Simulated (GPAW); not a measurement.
# HfS2 (P-3m1) in GPAW: settings compared, part 2 of 2

GPAW 26.7.0.

## Step 5: Dielectric tensor, PBE

run.py

```python
import numpy as np
from ase import Atoms
from ase.dft.bandgap import bandgap
from ase.io import write
from gpaw import GPAW, PW
from gpaw.response.df import DielectricFunction

atoms = Atoms(['Hf', 'S', 'S'],
              cell=[[3.63966418, 0.0, 0.0],
                    [-1.81983209, 3.1520416411, 0.0],
                    [0.0, 0.0, 6.05556247]],
              scaled_positions=[[0.0, 0.0, 0.0],
                                [0.3333333333, 0.6666666667, 0.23604795],
                                [0.6666666667, 0.3333333333, 0.76395205]],
              pbc=True)

calc = GPAW(mode=PW(450),
            xc='PBE',
            kpts={'size': (7, 7, 4), 'gamma': True},
            occupations={'name': 'fermi-dirac', 'width': 0.001},
            nbands=24,
            convergence={'density': 1e-06},
            maxiter=150,
            txt='gpaw.txt')
atoms.calc = calc
energy = atoms.get_potential_energy()
calc.write('gs.gpw')
write('result.traj', atoms)
print(f'Energy: {energy:.6f} eV')
print('Fermi level:', round(calc.get_fermi_level(), 4), 'eV')
print(f'Gap: {bandgap(calc)[0]:.4f} eV, direct: {bandgap(calc, direct=True)[0]:.4f} eV')

for size in [(15, 15, 8), (21, 21, 11)]:
    name = 'x'.join(str(n) for n in size)
    dense = calc.fixed_density(kpts={'size': size, 'gamma': True},
                               nbands=48, convergence={'bands': 42, 'eigenstates': 1e-7},
                               update_fermi_level=True, txt=f'dense-{name}.txt')
    dense.write(f'{name}.gpw', mode='all')
    df = DielectricFunction(f'{name}.gpw', frequencies=np.array([0.0]), hilbert=False, eta=0.001,
                            ecut=80, nbands=42, intraband=False, txt=f'df-{name}.txt')
    for xc in ['RPA', 'ALDA', 'Bootstrap']:
        for direction in ['x', 'y', 'z', [0, 1, 1], [1, 0, 1], [1, 1, 0]]:
            e0, e = df.get_macroscopic_dielectric_constant(xc=xc, direction=direction)
            print(f'{name} {xc} {direction}: {e0:.4f} without, {e:.4f} with local fields')
```

Potentials or basis: GPAW PAW data sets (gpaw-data 1.2.1), pw.

Run with:

```console
> OMP_NUM_THREADS=1 python run.py
```

gpaw.txt:

```text
__  _  _
 | _ |_)|_||  |
 |__||  | ||/\| - 26.7.0

Input parameters:
  mode=PW(ecut=450.00000000000006),
  convergence={'density': 1e-06},
  kpts=MonkhorstPack(size=(7, 7, 4), gamma=True),
  maxiter=150,
  nbands=24,
  occupations=Occupations(name='fermi-dirac', width=0.001),
  xc=XC(name='PBE')

Diagonalizing LCAO Hamiltonian
Converting LCAO to pw mode

            S

        S

       Hf

Atoms  # Å, Bohr magnetons
|   | symbol |         x |        y |        z |    initial magnetic moments |
|---|--------|-----------|----------|----------|-----------------------------|
| 0 |     Hf |  0.000000 | 0.000000 | 0.000000 | ( 0.0000,  0.0000,  0.0000) |
| 1 |      S | -0.000000 | 2.101361 | 1.429403 | ( 0.0000,  0.0000,  0.0000) |
| 2 |      S |  1.819832 | 1.050681 | 4.626159 | ( 0.0000,  0.0000,  0.0000) |

Unit cell  # Å
| periodic |         x |        y |        z |  lengths |     angles |
|----------|-----------|----------|----------|----------|------------|
|      yes |  3.639664 | 0.000000 | 0.000000 | 3.639664 |  90.000000 |
|      yes | -1.819832 | 3.152042 | 0.000000 | 3.639664 |  90.000000 |
|      yes |  0.000000 | 0.000000 | 6.055562 | 6.055562 | 120.000000 |

Number of symmetries: 12
Symmetry operations  # r_c * U_cc + t_c -> r_c
|    | kind |            matrix            |
|----|------|------------------------------|
|  0 |  σ   |  1, 1, 0,  0,-1, 0,  0, 0, 1 |
|  1 |  S6  |  1, 1, 0, -1, 0, 0,  0, 0,-1 |
|  2 |  E   |  1, 0, 0,  0, 1, 0,  0, 0, 1 |
|  3 |  C2  |  1, 0, 0, -1,-1, 0,  0, 0,-1 |
|  4 |  C2  |  0, 1, 0,  1, 0, 0,  0, 0,-1 |
|  5 |  C3  |  0, 1, 0, -1,-1, 0,  0, 0, 1 |
|  6 |  S6  |  0,-1, 0,  1, 1, 0,  0, 0,-1 |
|  7 |  σ   |  0,-1, 0, -1, 0, 0,  0, 0, 1 |
|  8 |  σ   | -1, 0, 0,  1, 1, 0,  0, 0, 1 |
|  9 |  i   | -1, 0, 0,  0,-1, 0,  0, 0,-1 |
| 10 |  C3  | -1,-1, 0,  1, 0, 0,  0, 0, 1 |
| 11 |  C2  | -1,-1, 0,  0, 1, 0,  0, 0,-1 |

BZ-sampling:
  Number of BZ points: 196
  Number of IBZ points: 28

  Monkhorst-Pack size: [7, 7, 4]
  Monkhorst-Pack shift: [0.0, 0.0, 0.125]

K-points  # in reciprocal-cell coordinates
|     |                                coordinates |     weight |
|-----|--------------------------------------------|------------|
|   0 | (  0.00000000,   0.00000000,   0.00000000) | 0.00510204 |
|   1 | (  0.00000000,   0.00000000,   0.25000000) | 0.01020408 |
|   2 | (  0.00000000,   0.00000000,   0.50000000) | 0.00510204 |
|   3 | (  0.14285714,   0.00000000,  -0.25000000) | 0.03061224 |
|   4 | (  0.14285714,   0.00000000,   0.00000000) | 0.03061224 |
|   5 | (  0.14285714,   0.00000000,   0.25000000) | 0.03061224 |
|   6 | (  0.14285714,   0.00000000,   0.50000000) | 0.03061224 |
|   7 | (  0.28571429,  -0.14285714,   0.00000000) | 0.03061224 |
|   8 | (  0.28571429,  -0.14285714,   0.25000000) | 0.06122449 |
|   9 | (  0.28571429,  -0.14285714,   0.50000000) | 0.03061224 |
| ... |                                            |            |
|  27 | (  0.42857143,   0.42857143,   0.50000000) | 0.03061224 |

Plane wave coefficients: 1521
Cutoff: 450.00000000000006 eV

Spin-components: 1 (collinear spins)
Bands:           24
Projectors:      16
Spin-degeneracy: 2
Datatype:        complex128

Parallelization:
  kpt:    1
  domain: 1
  band:   1

Density:
  Valence electrons: 24.0
  Components: 1
  Grid points: [18 18 30]
  Charge: 0.0  # |e|

Potential:
  Grid points: [18 18 30]

species:
  Hf:
    name:    Hafnium
    Z:       72.0
    valence: 12
    core:    60
    charge:  0.0  # [|e|]
    compensation charges:
      type: gauss
      rc: 0.41  # [Å]
      lmax: 2
    cutoffs:
      filter: 2.36  # [Å]
      core: 4.02  # [Å]
    projectors
    | kind |    occ | energy [eV] | rcut [Å] |
    |------|--------|-------------|----------|
    |   5s |  2.000 |     -66.831 |    1.397 |
    |   6s |  2.000 |      -5.097 |    1.397 |
    |   5p |  6.000 |     -35.599 |    1.307 |
    |   6p |  0.000 |      -1.401 |    1.307 |
    |   5d |  2.000 |      -2.699 |    1.334 |
    |    d |        |      24.513 |    1.334 |

    Using partial waves for Hf as LCAO basis

  S:
    name:    Sulfur
    Z:       16.0
    valence: 6
    core:    10
    charge:  0.0  # [|e|]
    compensation charges:
      type: gauss
      rc: 0.24  # [Å]
      lmax: 2
    cutoffs:
      filter: 1.77  # [Å]
      core: 1.66  # [Å]
    projectors
    | kind |    occ | energy [eV] | rcut [Å] |
    |------|--------|-------------|----------|
    |   3s |  2.000 |     -17.254 |    0.974 |
    |   3p |  4.000 |      -7.008 |    0.979 |
    |    s |        |       9.957 |    0.974 |
    |    p |        |      20.203 |    0.979 |
    |    d |        |       0.000 |    0.900 |

    Using partial waves for S as LCAO basis

Reference energy: -431601.355070  # eV

eigensolver:
  PPCG
  Converge bands: occupied
  niter=2

density mixing:
  MSR1-Mixer
  Pratt-step length: 0.05
  Maximum mixing coefficient: 0.75
  Old densities: 10
  SVD Regularization: 0.005
  Good broyden scale: 1.0
  Trust region scale: 1.0
  Backstep threshold: 4.0
  History deletion threshold: 6.0
  Fourier metric: weight=20.0, sigma=0.015

occupation numbers:
  Fermi-Dirac:
    width: 0.0010  # eV

poisson solver:
  ecut: 3600.0000000000005  # eV

xc functional:
  name: PBE with 2 nearest neighbor stencil

convergence criteria:
- Maximum integral of absolute [dens]ity change: 1e-06 electrons / valence electron
- Maximum [total energy] change in last 3 cyles: 0.0005 eV / valence electron
- Maximum integral of absolute [eigenst]ate change: 4e-08 eV^2 / valence electron
maximum number of iterations: 150

SCF iterations
|iter     | |      energy | eigst |  dens |
|---------|-|-------------|-------|-------|
|iter:   1| |  -21.227171 | -0.07 |       |
|iter:   2| |  -21.039041 | -1.90 | -1.01 |
|iter:   3| |  -20.412230 | -1.33 | -1.06 |
|iter:   4| |  -20.411903 | -2.54 | -1.58 |
|iter:   5| |  -20.408746c| -3.33 | -1.84 |
|iter:   6| |  -20.408246c| -3.69 | -2.08 |
|iter:   7| |  -20.408257c| -5.50 | -3.31 |
|iter:   8| |  -20.408259c| -6.81 | -3.72 |
|iter:   9| |  -20.408259c| -7.71c| -4.63 |
|iter:  10| |  -20.408259c| -8.48c| -5.48 |
|iter:  11| |  -20.408259c| -8.99c| -5.95 |
|iter:  12| |  -20.408259c| -9.52c| -6.85c|

Converged in 12 steps
Energy contributions relative to reference atoms: (reference = -431601.355070)

Energy contributions:
  Kinetic:          22.214434
  Coulomb:         -24.508905
  Zero:             -0.305161
  External:          0.000000
  Xc:              -17.808626
  Entropy:          -0.000000
  Spinorbit:         0.000000
  ----------------------------
  Free energy:     -20.408259
  Extrapolated:    -20.408259

dipole moment: (-6.613651, -11.455180, -22.007183)  # |e|*Ang

Fermi level: 5.547
Eigenvalues  # (at kpt = [0.000, 0.000, 0.000])
| band index |      eig [eV] | occ [0-2] |
|------------|---------------|-----------|
|          0 |       -57.055 |     2.000 |
|        ... |               |           |
|          4 |        -8.169 |     2.000 |
|          5 |        -6.525 |     2.000 |
|          6 |         0.288 |     2.000 |
|          7 |         2.073 |     2.000 |
|          8 |         2.073 |     2.000 |
|          9 |         4.755 |     2.000 |
[... 8 lines left out ...]
|         18 |        10.717 |     0.000 |
|         19 |        14.417 |     0.000 |
|        ... |               |           |
|         23 |        18.950 |     0.000 |

Gap: 1.240 eV
Transition (v -> c):
  (s=0, k=4, n=11, [0.14, 0.00, 0.00]) -> (s=0, k=21, n=12, [0.43, 0.00, 0.50])
Direct/indirect transitions are different
Direct gap: 1.923 eV
Transition at: (s=0, k=10, n=11, [0.29, 0.00, -0.25])
# Writing to gs.gpw (mode='')
```

Results:

```
Free energy                             : -20.4083 eV
Band gap on the k mesh                  : 1.24 eV, indirect (least direct gap 1.92 eV)
Electronic dielectric tensor (diagonal) : 8.45, 8.45, 4.00
```

Electronic dielectric tensor:
```
8.45 0.00 0.00
0.00 8.45 0.00
0.00 0.00 4.00
```

Caveat: the long-wavelength limit can be off by several per cent where d states take part; spin-orbit coupling is left out, which moves the levels of the heavy elements; an odd mesh through Γ misses points on the zone boundary, where band edges often lie; this functional lacks dispersion, which binds the layers, so the pressure and a relaxed spacing across them are unreliable.

## Step 6: The reference run

An earlier run on the cell as given: functional PBEsol; potentials or basis PAW data sets generated in the run's folder for this functional; cutoff 600 eV; basis pw; k mesh 8 × 8 × 5; occupations fermi-dirac, width 0.05 eV; no spin polarisation.

* Pressure: -1.3 GPa
* Largest force: 0.021 eV/Å
* Band gap on the k mesh: 1.12 eV, indirect (least direct gap 1.84 eV)

## Step 7: The runs side by side

| task | level | potentials or basis | spin | k mesh | cutoff (eV) | smearing | band path | band points | spin axis theta (degrees) | spin axis phi (degrees) | response ecut | gap on the mesh (eV) | pressure (GPa) | largest force (eV/Å) |
| --- | --- | --- | --- | --- | --- | --- | --- | --- | --- | --- | --- | --- | --- | --- |
| equation of state | C09-vdW | GPAW PAW data sets (gpaw-data 1.2.1), pw | off | 6 × 6 × 3 | 600 | fermi-dirac 0.05 eV | - | - | - | - | - | - | - | - |
| band structure | MS2 | GPAW PAW data sets (gpaw-data 1.2.1), pw | SOC, no magnetisation | 6 × 6 × 3 | 600 | fermi-dirac 0.05 eV | GMKGALHA,LM,KH | 100 | 90 | 45 | - | 1.44 | 0.1 | 0.03 |
| equation of state | vdW-DF | GPAW PAW data sets (gpaw-data 1.2.1), pw | off | 6 × 6 × 3 | 600 | fermi-dirac 0.05 eV | - | - | - | - | - | - | - | - |
| dielectric tensor | PBE | GPAW PAW data sets (gpaw-data 1.2.1), pw | off | 7 × 7 × 4 | 450 | fermi-dirac 0.001 eV | - | - | - | - | 80 eV | 1.24 | - | - |
| single point | PBEsol | PAW data sets generated in the run's folder for this functional, pw | off | 8 × 8 × 5 | 600 | fermi-dirac 0.05 eV | - | - | - | - | - | 1.12 | -1.3 | 0.02 |

Alike in all rows: cell as given.

Caveats: the PAW data sets were made with another functional, which shifts forces and pressure a little (some runs); spin-orbit coupling is left out, which moves the levels of the heavy elements (some runs); an odd mesh through Γ misses points on the zone boundary, where band edges often lie (some runs); this functional lacks dispersion, which binds the layers, so the pressure and a relaxed spacing across them are unreliable (some runs); spin-orbit coupling was added after a scalar SCF, so levels and gaps hold it while energy, forces, pressure and moments don't (some runs); this program's spin-orbit splittings come out too wide for heavy elements (some runs).

Total energies depend on the potentials used, so only differences within one code and one set of settings carry meaning.

## Step 8: How close it comes

Step 3. Measured gap of HfS2: 1.96 eV (indirect; quoted in “Stress-Tuned Optical Transitions in Layered 1T-MX2 (M= Hf, Zr, Sn; X= S, Se) Crystals”, 2022, arxiv:2210.12074). This calculation gives 1.37 eV (-0.59 eV). The value is that of MS2, without temperature or zero-point motion. The cell is a database's relaxed one, not the measured one, which moves gaps too.

Step 5. The gap isn't set beside the measured one, since this odd mesh misses points on the zone boundary.
